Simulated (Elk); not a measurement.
An Elk run on GeSe with settings drawn from a wide range, so not all are converged; totals and levels move with the basis, and no second program has checked them. Computed with DFT, Wu-Cohen GGA, all-electron APW+lo, Dirac cores, scalar-relativistic bands with second-variational spin-orbit coupling (Elk 11.2.3 with local patches). Elk's input is in atomic units.

Command: `OMP_NUM_THREADS=1 elk`

```
tasks
  0
  110
  115
  21

xctype
  26

rgkmax
  7

gmaxvr
  16

lmaxapw
  6

lmaxo
  6

lmaxi
  4

nrmtscf
  2.5

nempty
  6

epspot
  1e-06

epsengy
  1e-05

maxscl
  100

swidth
  0.004

stype
  3

lradstp
  4

mixtype
  1

hmaxvr
  4

tforce
  .true.

spinorb
  .true.

sppath
  './'

avec
  0.00000000000 5.34235634079 5.34235634079
  5.34235634079 0.00000000000 5.34235634079
  5.34235634079 5.34235634079 0.00000000000

atoms
  2
  'Ge.in'
  1
  0.000000000000 0.000000000000 0.000000000000   0.000 0.000 0.000
  'Se.in'
  1
  0.500000000000 0.500000000000 0.500000000000   0.000 0.000 0.000

ngridk
  5 5 5

plot1d
  8 30
  0.0000000000 0.0000000000 0.0000000000
  0.5000000000 0.0000000000 0.5000000000
  0.6250000000 0.2500000000 0.6250000000
  0.3750000000 0.3750000000 0.7500000000
  0.0000000000 0.0000000000 0.0000000000
  0.5000000000 0.5000000000 0.5000000000
  0.5000000000 0.2500000000 0.7500000000
  0.5000000000 0.0000000000 0.5000000000
```

Muffin-tin radii in the species files: Ge 1.92, Se 1.92 bohr.

The cell is the one relaxed in the Materials Project (mp-10759), not relaxed further here; entries there can be hypothetical. The listed cell was then made from it by scaling, straining or moving an atom.

Problem. What does the run give?

Solution. It refused before any iteration.
```
Error(init0): requested spin-polarised run with spin-unpolarised
 exchange-correlation functional
```

The Elk run behind this (2 atoms in its input) lasted 0.01 s of wall time on one thread (processor not recorded).
